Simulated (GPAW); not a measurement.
Ti3Nb in GPAW: the effect of target pressure

The system is Ti3Nb.

```
CELL_PARAMETERS angstrom
4.13343 0.00000 0.00000
0.00000 4.13343 0.00000
0.00000 0.00000 4.13343
ATOMIC_POSITIONS crystal
Nb 0.00000 0.00000 0.00000
Ti 0.50000 0.50000 0.00000
Ti 0.50000 0.00000 0.50000
Ti 0.00000 0.50000 0.50000
```

The cell comes from a database or a generator and needn't be the stable form of this composition.

Alike in all runs:

```yaml
Program: GPAW 26.7.0
Task: relaxation of cell and atoms
Functional: PBEsol
Potentials_or_basis: PAW data sets generated in the run's folder for this functional
Cutoff: 600 eV
Basis: pw
k_mesh: 6 × 6 × 6
Occupations: fermi-dirac, width 0.05 eV
Spin: no spin polarisation
```

Each run relaxes the cell or the atoms first.

```tsv
target pressure	target pressure	relaxed volume (Å³/atom)
0 GPa	-	16.86
2 GPa	2 GPa	?
5 GPa	5 GPa	16.30
10 GPa	10 GPa	15.80
20 GPa	20 GPa	14.95
30 GPa	30 GPa	14.24
```

Problem. What does the run with target pressure 2 GPa give?

Solution. Relaxed volume 16.64 Å³/atom.

Worked out: In Murnaghan's law V^(-B') rises as a straight line in P. The other rows fit best with B' = 2.6, V0 = 16.86 Å³/atom and B0 = 142 GPa, which gives 16.63 Å³/atom at 2 GPa, against the run's 16.64.

Caveats: the real-space grid changes only in steps as the cell moves; the volume moved by over 15 % at a fixed basis, so the end points are rough (some runs).

Time and hardware: 6 timed runs behind this (PBEsol cell relaxation; inputs of 4 atoms) needed 98 s to 2.5 min of wall time each (median 2.1 min), on one thread of Arm Neoverse V2. The hosts were shared with other jobs, which can slow a run.
